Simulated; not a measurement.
Crystal: PbO2.

```xyz
3
Lattice="0.0000 2.7020 2.7020 2.7020 0.0000 2.7020 2.7020 2.7020 0.0000" Properties=species:S:1:pos:R:3 pbc="T T T"
Pb    0.0000    0.0000    0.0000
O     4.0530    4.0530    4.0530
O     1.3510    1.3510    1.3510
```

The cell comes from a database or a generator and needn't be the stable form of this composition.

Base run:

* Program: an electronic-structure code
* Functional: PBEsol
* Potentials or basis: all-electron LAPW, scalar-relativistic
* Cutoff: 291 eV
* Density cutoff: 1163 eV
* Basis error allowed: 0.002 eV/atom
* k mesh: 9 × 9 × 9
* Occupations: fermi-dirac, width 0.05 eV
* Spin: no spin polarisation

Its results: pressure -5.7 GPa.

**Question.** The run is repeated on the same cell with these changes: functional from PBEsol to r2SCAN. What comes out?

**Answer.** Pressure -6.7 GPa.

Not every run made on this cell is shown here.

Wall-clock times with 3 atoms in the input: PBEsol band structure, 13 s; r2SCAN band structure, 13 s. They ran on 2 threads of Intel Xeon Platinum 8375C (Ice Lake). This isn't a like-for-like benchmark. The hosts were shared with other jobs. The program was a development build.
